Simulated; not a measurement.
Two runs on TlF

The cell comes from COD entry 1542071, which wasn't checked; take it as a given geometry. The listed cell was then made from it by scaling, straining or moving an atom.

First run: DFT, PBE, PAW with the program's default frozen-core files, scalar-relativistic.

Command: `dft run input.yaml --threads 1 --pin off --max-ram 2048MiB --backend cpu --events-out ev --progress --plain --runs-dir out` The run took 3.3 s on 1 thread of Intel(R) Xeon(R) 6975P-C (Granite Rapids), on a shared host.

```yaml
crystal:
  lattice:
    - [-1.8979871189, 1.8979871189, 3.0777489345]
    - [1.8979871189, -1.8979871189, 3.0777489345]
    - [1.8979871189, 1.8979871189, -3.0777489345]
  atoms:
    - { symbol: Tl, position: [0.0, 0.0, 0.0] }
    - { symbol: F, position: [0.5, 0.5, 0.0] }
kpoints:
  mp_grid: { grid: [10, 10, 10] }
scf:
  occupations: { method: fermi_dirac, width: 0.02 }
hamiltonian:
  xc: pbe
  pseudopotentials: { kind: paw }
output:
  forces: true
  stress: true
  eigenvalues: true
  efg: { contact_densities: true }
  write_density: true
  write_potential: true
  elf: true
  volumetric_format: npy
```

Result: converged; pressure 2.57 GPa; gap on the k mesh 2.04 eV; 6 SCF iterations.

No spin–orbit coupling, which matters for the heavy atoms here.

The input is then changed:

```diff
@@ -7,8 +7,10 @@
     - { symbol: Tl, position: [0.0, 0.0, 0.0] }
     - { symbol: F, position: [0.5, 0.5, 0.0] }
+  symmetry: { detect: false }
 kpoints:
   mp_grid: { grid: [10, 10, 10] }
 scf:
   occupations: { method: fermi_dirac, width: 0.02 }
+  eigensolver: { kind: davidson }
 hamiltonian:
   xc: pbe
@@ -19,7 +21,6 @@
   eigenvalues: true
   efg: { contact_densities: true }
-  write_density: true
-  write_potential: true
-  elf: true
-  volumetric_format: npy
+basis:
+  ecutwfc: "350 eV"
+  precision: f64
```

(1) What does the second run give?

## Answers

(1) It converged; pressure 2.48 GPa; gap on the k mesh 2.04 eV; 6 SCF iterations.
